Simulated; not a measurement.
**CaF₂: Zn on a Ca site**

These are results of DFT PBE, scalar-relativistic, plane waves, PAW, not measurements. (420 eV cutoff, 2×2×2 k-mesh, Gaussian smearing of 0.01 eV, collinear spin in charge +1, -1 alone)

Host crystal, relaxed:

```
Ca F
1.0
     0.00000    2.75588    2.75588
     2.75588    0.00000    2.75588
     2.75588    2.75588    0.00000
Ca F
1 2
Direct
  0.00000 0.00000 0.00000
  0.75000 0.75000 0.75000
  0.25000 0.25000 0.25000
```

Supercell of 24 atoms, rows in host cell vectors: -2 2 0; 0 2 0; 0 2 -2. Atoms relax at the host's cell from a start displaced at random by 0.05 Å near the defect, so other minima may exist. The cell is small, so energies carry finite-size errors of tenths of an eV. The host's Kohn–Sham gap is 7.14 eV. Atoms are taken from and returned to the elements' standard states. Charged cells are corrected for image charges with the computed static dielectric tensor (mean 8.7) and aligned with the host's potential at far atoms (alignment terms reach 0.41 eV; the program doubts the alignment in some charges, where it is up to 0.41 eV). No band-filling term is added, and the Fermi level counts from the host's valence band top.

Defect: Zn on a Ca site set at (0.000, 0.000, 0.000) of the host cell. In charge +1 some atom moved by up to 0.6 Å, so the relaxed defect can differ in kind from the start. Before relaxation its nearest neighbours are 8 F at 2.39 Å.

| charge | E_f at the valence band top (eV) | over the neutral state (eV) | moment (μB) | largest move (Å) | atoms near the site |
| --- | --- | --- | --- | --- | --- |
| +1 | 5.66 | 0.30 | 1.00 | 0.58 | 1 F at 2.01 Å, 3 F at 2.02 Å, 1 F at 2.13 Å, 1 F at 2.74 Å, 2 F at 2.75 Å |
| 0 | 5.36 | 0.00 | 0.00 | 0.36 | 1 F at 2.02 Å, 3 F at 2.03 Å, 2 F at 2.65 Å, 2 F at 2.67 Å |
| -1 | 11.19 | 5.83 | 1.00 | 0.15 | 1 F at 2.50 Å, 1 F at 2.51 Å, 2 F at 2.52 Å, 2 F at 2.53 Å, 1 F at 2.54 Å, 1 F at 2.55 Å |

Among the charges computed the stable one is 0 at the valence band top, changing to -1 at 5.83 eV. In charge +1 the extra carrier would gain by moving to a band edge of the host, so it isn't bound in the gap. In charge +1 the cell has partly filled bands: a level of the defect may be part filled, the carrier may sit in the host's bands, or levels may cross between the k points, so transitions that involve it are doubtful.

Run times: 7 of the runs behind this took 3.8 s to 4.9 min of wall time each (median 10 s), on 1 to 4 threads of Arm Neoverse V2 or Intel Xeon Platinum 8259CL (Skylake/Cascade Lake), where recorded. Among them: PBE single point, 4.6 s on 4 threads; PBE relaxation (3 runs), 34 s to 4.9 min each on 4 threads. Launch command of the longest: `dft run input.yaml --threads 4 --pin off --max-ram 10240MiB --backend cpu --events-out ev --progress --plain --runs-dir out`. The times give a sense of scale, and aren't a controlled comparison. Some machines were shared, and the program was a development build.
